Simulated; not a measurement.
# Band structure of SnSb

```xyz
2
Lattice="2.1534 1.2433 3.5737 -2.1534 1.2433 3.5737 0.0000 -2.4865 3.5737" Properties=species:S:1:pos:R:3 pbc="T T T"
Sn    0.0000    0.0000    0.0000
Sb    0.0000    0.0000    5.3606
```

Atom numbers follow the list: Sn1, Sb2.

The cell is COD entry 9013158, as deposited and not checked against the literature; nothing was relaxed. It is an old determination, and later ones may differ.

Spin–orbit coupling is left out, though it moves levels of the heavy atoms by tenths of an eV or more.

Theory: DFT, LDA, all-electron LAPW, scalar-relativistic.

The runs use a Γ-centred 12×12×12 k mesh, Fermi–Dirac smearing of 0.05 eV, basis error target 0.5 meV/atom, no spin polarisation.

Points in fractions of the reciprocal vectors of this cell: Γ (0, 0, 0), T (0.5, 0.5, 0.5), H2 (0.753, 0.247, 0.5), H0 (0.5, -0.247, 0.247), L (0.5, 0, 0), S0 (0.374, -0.374, 0), S2 (0.626, 0, 0.374), F (0.5, 0, 0.5). The path joins them by straight lines in the order Γ–T–H2–H0–L–Γ–S0–S2–F; legs that retrace an earlier one aren't tabulated. Energies are in eV from the Fermi level.

(1) Metal or insulator at this level of theory?

(2) Tabulate bands 20 to 25, counted from the lowest band of the run, along the path.

Answers

(1) No gap opens: metallic or semimetallic.

(2) 
```json
{"k (1/Å)": "0.00", "point": "Γ", "band 20": "-2.60", "band 21": "-0.93", "band 22": "-0.74", "band 23": "-0.74", "band 24": "4.49", "band 25": "4.49"}
{"k (1/Å)": "0.13", "point": "", "band 20": "-3.10", "band 21": "-0.73", "band 22": "-0.73", "band 23": "-0.54", "band 24": "4.20", "band 25": "4.20"}
{"k (1/Å)": "0.25", "point": "", "band 20": "-4.04", "band 21": "-0.70", "band 22": "-0.70", "band 23": "0.06", "band 24": "3.57", "band 25": "3.57"}
{"k (1/Å)": "0.38", "point": "", "band 20": "-5.07", "band 21": "-0.63", "band 22": "-0.63", "band 23": "0.52", "band 24": "2.86", "band 25": "2.86"}
{"k (1/Å)": "0.50", "point": "", "band 20": "-6.07", "band 21": "-0.52", "band 22": "-0.52", "band 23": "0.81", "band 24": "2.19", "band 25": "2.19"}
{"k (1/Å)": "0.63", "point": "", "band 20": "-7.01", "band 21": "-0.37", "band 22": "-0.37", "band 23": "1.01", "band 24": "1.61", "band 25": "1.61"}
{"k (1/Å)": "0.75", "point": "", "band 20": "-7.80", "band 21": "-0.19", "band 22": "-0.19", "band 23": "1.16", "band 24": "1.16", "band 25": "1.19"}
{"k (1/Å)": "0.88", "point": "T", "band 20": "-8.19", "band 21": "-0.09", "band 22": "-0.09", "band 23": "0.98", "band 24": "0.98", "band 25": "1.31"}
{"k (1/Å)": "0.98", "point": "", "band 20": "-8.16", "band 21": "-0.70", "band 22": "-0.46", "band 23": "0.68", "band 24": "1.10", "band 25": "1.90"}
{"k (1/Å)": "1.09", "point": "", "band 20": "-8.05", "band 21": "-1.61", "band 22": "-1.29", "band 23": "0.62", "band 24": "1.19", "band 25": "3.01"}
{"k (1/Å)": "1.20", "point": "", "band 20": "-7.87", "band 21": "-2.46", "band 22": "-2.16", "band 23": "0.69", "band 24": "1.32", "band 25": "4.20"}
{"k (1/Å)": "1.30", "point": "", "band 20": "-7.64", "band 21": "-3.19", "band 22": "-2.96", "band 23": "0.79", "band 24": "1.47", "band 25": "5.33"}
{"k (1/Å)": "1.41", "point": "", "band 20": "-7.39", "band 21": "-3.76", "band 22": "-3.62", "band 23": "0.89", "band 24": "1.61", "band 25": "5.92"}
{"k (1/Å)": "1.51", "point": "", "band 20": "-7.17", "band 21": "-4.13", "band 22": "-4.09", "band 23": "0.95", "band 24": "1.70", "band 25": "5.79"}
{"k (1/Å)": "1.62", "point": "H2", "band 20": "-7.08", "band 21": "-4.25", "band 22": "-4.25", "band 23": "0.95", "band 24": "1.71", "band 25": "5.73"}
{"k (1/Å)": "1.72", "point": "", "band 20": "-7.07", "band 21": "-4.45", "band 22": "-3.88", "band 23": "0.33", "band 24": "2.30", "band 25": "5.17"}
{"k (1/Å)": "1.82", "point": "", "band 20": "-7.08", "band 21": "-4.58", "band 22": "-3.29", "band 23": "-0.59", "band 24": "3.20", "band 25": "4.81"}
{"k (1/Å)": "1.92", "point": "", "band 20": "-7.09", "band 21": "-4.65", "band 22": "-2.57", "band 23": "-1.47", "band 24": "4.13", "band 25": "4.62"}
{"k (1/Å)": "2.02", "point": "", "band 20": "-7.09", "band 21": "-4.65", "band 22": "-2.57", "band 23": "-1.47", "band 24": "4.13", "band 25": "4.62"}
{"k (1/Å)": "2.13", "point": "", "band 20": "-7.08", "band 21": "-4.58", "band 22": "-3.29", "band 23": "-0.59", "band 24": "3.20", "band 25": "4.81"}
{"k (1/Å)": "2.23", "point": "", "band 20": "-7.07", "band 21": "-4.45", "band 22": "-3.88", "band 23": "0.33", "band 24": "2.30", "band 25": "5.17"}
{"k (1/Å)": "2.33", "point": "H0", "band 20": "-7.08", "band 21": "-4.25", "band 22": "-4.25", "band 23": "0.95", "band 24": "1.71", "band 25": "5.73"}
{"k (1/Å)": "2.43", "point": "", "band 20": "-7.16", "band 21": "-4.12", "band 22": "-4.07", "band 23": "0.88", "band 24": "1.62", "band 25": "5.87"}
{"k (1/Å)": "2.54", "point": "", "band 20": "-7.36", "band 21": "-3.75", "band 22": "-3.61", "band 23": "0.77", "band 24": "1.46", "band 25": "5.95"}
{"k (1/Å)": "2.64", "point": "", "band 20": "-7.60", "band 21": "-3.18", "band 22": "-2.96", "band 23": "0.64", "band 24": "1.29", "band 25": "5.18"}
{"k (1/Å)": "2.74", "point": "", "band 20": "-7.82", "band 21": "-2.46", "band 22": "-2.18", "band 23": "0.52", "band 24": "1.12", "band 25": "4.05"}
{"k (1/Å)": "2.85", "point": "", "band 20": "-7.98", "band 21": "-1.63", "band 22": "-1.33", "band 23": "0.45", "band 24": "0.98", "band 25": "2.88"}
{"k (1/Å)": "2.95", "point": "", "band 20": "-8.09", "band 21": "-0.75", "band 22": "-0.54", "band 23": "0.54", "band 24": "0.89", "band 25": "1.79"}
{"k (1/Å)": "3.05", "point": "L", "band 20": "-8.12", "band 21": "-0.22", "band 22": "-0.16", "band 23": "0.81", "band 24": "0.90", "band 25": "1.18"}
{"k (1/Å)": "3.18", "point": "", "band 20": "-7.72", "band 21": "-0.33", "band 22": "-0.25", "band 23": "0.99", "band 24": "1.09", "band 25": "1.09"}
{"k (1/Å)": "3.31", "point": "", "band 20": "-6.92", "band 21": "-0.52", "band 22": "-0.42", "band 23": "0.89", "band 24": "1.49", "band 25": "1.54"}
{"k (1/Å)": "3.43", "point": "", "band 20": "-5.97", "band 21": "-0.69", "band 22": "-0.56", "band 23": "0.73", "band 24": "2.11", "band 25": "2.13"}
{"k (1/Å)": "3.56", "point": "", "band 20": "-4.97", "band 21": "-0.80", "band 22": "-0.66", "band 23": "0.48", "band 24": "2.81", "band 25": "2.82"}
{"k (1/Å)": "3.69", "point": "", "band 20": "-3.96", "band 21": "-0.87", "band 22": "-0.71", "band 23": "0.09", "band 24": "3.54", "band 25": "3.56"}
{"k (1/Å)": "3.82", "point": "", "band 20": "-3.05", "band 21": "-0.90", "band 22": "-0.73", "band 23": "-0.43", "band 24": "4.19", "band 25": "4.22"}
{"k (1/Å)": "3.94", "point": "Γ", "band 20": "-2.60", "band 21": "-0.93", "band 22": "-0.74", "band 23": "-0.74", "band 24": "4.49", "band 25": "4.49"}
{"k (1/Å)": "4.10", "point": "", "band 20": "-3.21", "band 21": "-1.01", "band 22": "-0.73", "band 23": "-0.23", "band 24": "3.88", "band 25": "3.93"}
{"k (1/Å)": "4.26", "point": "", "band 20": "-4.28", "band 21": "-1.46", "band 22": "-0.44", "band 23": "0.59", "band 24": "2.69", "band 25": "2.85"}
{"k (1/Å)": "4.41", "point": "", "band 20": "-5.34", "band 21": "-2.13", "band 22": "-0.01", "band 23": "1.35", "band 24": "1.57", "band 25": "1.75"}
{"k (1/Å)": "4.57", "point": "", "band 20": "-6.28", "band 21": "-2.87", "band 22": "-0.14", "band 23": "0.66", "band 24": "1.31", "band 25": "2.20"}
{"k (1/Å)": "4.72", "point": "", "band 20": "-7.02", "band 21": "-3.58", "band 22": "-0.96", "band 23": "-0.24", "band 24": "2.11", "band 25": "3.06"}
{"k (1/Å)": "4.88", "point": "", "band 20": "-7.40", "band 21": "-4.19", "band 22": "-1.74", "band 23": "-1.03", "band 24": "3.20", "band 25": "3.99"}
{"k (1/Å)": "5.03", "point": "S0", "band 20": "-7.09", "band 21": "-4.66", "band 22": "-2.35", "band 23": "-1.72", "band 24": "4.44", "band 25": "4.52"}
{"k (1/Å)": "5.12", "point": "", "band 20": "-7.18", "band 21": "-4.54", "band 22": "-2.67", "band 23": "-1.15", "band 24": "3.67", "band 25": "4.86"}
{"k (1/Å)": "5.21", "point": "", "band 20": "-7.26", "band 21": "-4.32", "band 22": "-3.16", "band 23": "-0.31", "band 24": "2.70", "band 25": "5.28"}
{"k (1/Å)": "5.30", "point": "", "band 20": "-7.29", "band 21": "-4.02", "band 22": "-3.61", "band 23": "0.56", "band 24": "1.77", "band 25": "5.77"}
{"k (1/Å)": "5.39", "point": "", "band 20": "-7.29", "band 21": "-4.02", "band 22": "-3.61", "band 23": "0.56", "band 24": "1.77", "band 25": "5.77"}
{"k (1/Å)": "5.48", "point": "", "band 20": "-7.26", "band 21": "-4.32", "band 22": "-3.16", "band 23": "-0.31", "band 24": "2.70", "band 25": "5.28"}
{"k (1/Å)": "5.57", "point": "", "band 20": "-7.18", "band 21": "-4.54", "band 22": "-2.67", "band 23": "-1.15", "band 24": "3.67", "band 25": "4.86"}
{"k (1/Å)": "5.65", "point": "S2", "band 20": "-7.09", "band 21": "-4.66", "band 22": "-2.35", "band 23": "-1.72", "band 24": "4.44", "band 25": "4.52"}
{"k (1/Å)": "5.71", "point": "", "band 20": "-6.85", "band 21": "-4.78", "band 22": "-2.51", "band 23": "-1.93", "band 24": "4.10", "band 25": "4.88"}
{"k (1/Å)": "5.76", "point": "", "band 20": "-6.59", "band 21": "-4.89", "band 22": "-2.64", "band 23": "-2.14", "band 24": "3.67", "band 25": "5.31"}
{"k (1/Å)": "5.81", "point": "", "band 20": "-6.32", "band 21": "-4.98", "band 22": "-2.76", "band 23": "-2.34", "band 24": "3.30", "band 25": "5.73"}
{"k (1/Å)": "5.87", "point": "", "band 20": "-6.07", "band 21": "-5.05", "band 22": "-2.84", "band 23": "-2.53", "band 24": "3.00", "band 25": "6.12"}
{"k (1/Å)": "5.92", "point": "", "band 20": "-5.86", "band 21": "-5.10", "band 22": "-2.91", "band 23": "-2.68", "band 24": "2.78", "band 25": "6.44"}
{"k (1/Å)": "5.97", "point": "", "band 20": "-5.71", "band 21": "-5.13", "band 22": "-2.95", "band 23": "-2.79", "band 24": "2.64", "band 25": "6.66"}
{"k (1/Å)": "6.02", "point": "F", "band 20": "-5.66", "band 21": "-5.14", "band 22": "-2.96", "band 23": "-2.83", "band 24": "2.60", "band 25": "6.71"}
```

Time and hardware: the run behind this (2 atoms in its input) needed 72 s of wall time on one thread of Arm Neoverse V1, with a peak memory of 0.8 GiB. Command: `dft run input.yaml --threads 1 --pin off --max-ram 3072MiB --backend cpu --events-out ev --progress --plain --runs-dir out`. The host was shared, so the time is rough. The program was a development build.
